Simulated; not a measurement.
YB₂: strain and displacement

```yaml
crystal:
  lattice:
    - [3.30420, 0.00000, 0.00000]
    - [-1.65210, 2.86152, 0.00000]
    - [0.00000, 0.00000, 3.84650]
  atoms:
    - { symbol: Y, position: [0.00000, 0.00000, 0.00000] }
    - { symbol: B, position: [0.33333, 0.66667, 0.50000] }
    - { symbol: B, position: [0.66667, 0.33333, 0.50000] }
```

Atom numbers follow the list: Y1, B2, B3.

The geometry is COD entry 1510853, unchecked; take it as a test cell.

Spin polarisation is left out, and whether a magnetic state lies lower isn't shown here.

The calculation used an electronic-structure code, DFT, PBEsol, all-electron PAW with datasets made for the crystal, scalar-relativistic.

Numerical set-up: a Γ-centred 11×11×9 k mesh, Fermi–Dirac smearing of 0.03 eV, cutoff 280 eV (chosen by the program for this cell), no spin polarisation.

The unchanged cell is at -4.05 GPa.

In a metal, stresses and small energies carry noise from the k mesh.

x, y and z are the Cartesian axes of the cell as listed; fractional coordinates follow a strain, and an engineering shear is twice the off-diagonal strain component.

(1) One change gave: energy change +2 meV/atom; stress change (xx, yy, zz, yz, xz, xy) 0.03, 0.04, 0.08, 1.60, 1.59, 1.68 GPa, compression positive; change of the force on B2 (-0.053, 0.001, -0.001) eV/Å. Which change was it?
A. equal xy, yz and zx engineering shear strains of +1 %
B. equal xy, yz and zx engineering shear strains of +2 %
C. equal xy, yz and zx engineering shear strains of -1 %
D. equal xy, yz and zx engineering shear strains of -2 %

## Answers

(1) C. For equal xy, yz and zx engineering shear strains of -2 %: energy change +7 meV/atom; stress change (xx, yy, zz, yz, xz, xy) 0.10, 0.16, 0.31, 3.22, 3.21, 3.41 GPa, compression positive; change of the force on B2 (-0.112, 0.003, -0.007) eV/Å. For equal xy, yz and zx engineering shear strains of +1 %: energy change +2 meV/atom; stress change (xx, yy, zz, yz, xz, xy) 0.03, 0.04, 0.07, -1.58, -1.58, -1.67 GPa, compression positive; change of the force on B3 (-0.050, -0.001, 0.002) eV/Å. For equal xy, yz and zx engineering shear strains of +2 %: energy change +7 meV/atom; stress change (xx, yy, zz, yz, xz, xy) 0.12, 0.16, 0.30, -3.16, -3.15, -3.35 GPa, compression positive; change of the force on B3 (-0.100, -0.004, 0.007) eV/Å.

Timing: 5 timed runs behind this (inputs of 3 atoms) needed 12 to 80 s of wall time each (median 77 s), on one thread of Arm Neoverse N1 or Arm Neoverse V1. Launch command: `dft run input.yaml --threads 1 --pin off --max-ram 4096MiB --backend cpu --events-out ev --progress --plain --runs-dir out`. The hosts were shared, so the times are rough. The program was a development build.
